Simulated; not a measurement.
LiTiTe2:

```
Te Ti Li
1.0
     4.00215    0.00000    0.00000
    -2.00107    3.46596    0.00000
     0.00000    0.00000    6.87855
Te Ti Li
2 1 1
Direct
  0.66667 0.33333 0.76136
  0.33333 0.66667 0.23864
  0.00000 0.00000 0.00000
  0.00000 0.00000 0.50000
```

The cell comes from a database or a generator and needn't be the stable form of this composition.

| Quantity | Value |
| --- | --- |
| Program | unnamed code |
| Task | single point |
| Functional | PBE |
| Potentials or basis | built-in PAW |
| Cutoff | 420 eV (not typed: the program's choice for these potentials) |
| k mesh | 8 × 8 × 4 |
| Occupations | fermi-dirac, width 0.05 eV |
| Spin | no spin polarisation |

On this cell: pressure -0.9 GPa; largest force 0.037 eV/Å; band gap on the k mesh none (metal or under the smearing width).

The same run follows on a disturbed copy (atoms moved at random, drawn with an rms of 0.05 Å):

```
Te Ti Li
1.0
     4.00215    0.00000    0.00000
    -2.00107    3.46596    0.00000
     0.00000    0.00000    6.87855
Te Ti Li
2 1 1
Direct
  0.67224 0.34151 0.74551
  0.33523 0.66402 0.23589
  0.99651 0.00031 0.99318
  0.99319 0.00035 0.49589
```

**Question.** What does the disturbed cell give?

**Answer.** The energy (extrapolated to zero smearing) moves by +4.7 meV/atom; pressure -1.7 GPa; largest force 0.430 eV/Å; band gap on the k mesh none (metal or under the smearing width).

Forces on the atoms (eV/Å):
```
Te  -0.049 -0.104  0.415
Te  -0.082  0.060 -0.245
Ti   0.086  0.029 -0.125
Li   0.045  0.015 -0.046
```

Stress tensor (GPa, compression positive):
```
-2.02  0.03 -0.08
 0.03 -1.74  0.25
-0.08  0.25 -1.26
```

Run times: of two timed runs behind this (PBE single point; inputs of 4 atoms), the shorter needed 2.9 s of wall time and the longer 12 s, on 2 threads of Arm Neoverse V2. Launch command: `dft run input.yaml --threads 2 --pin off --max-ram 5120MiB --backend cpu --events-out ev --progress --plain --runs-dir out`. The hosts were shared, so the times are rough. The program was a development build.
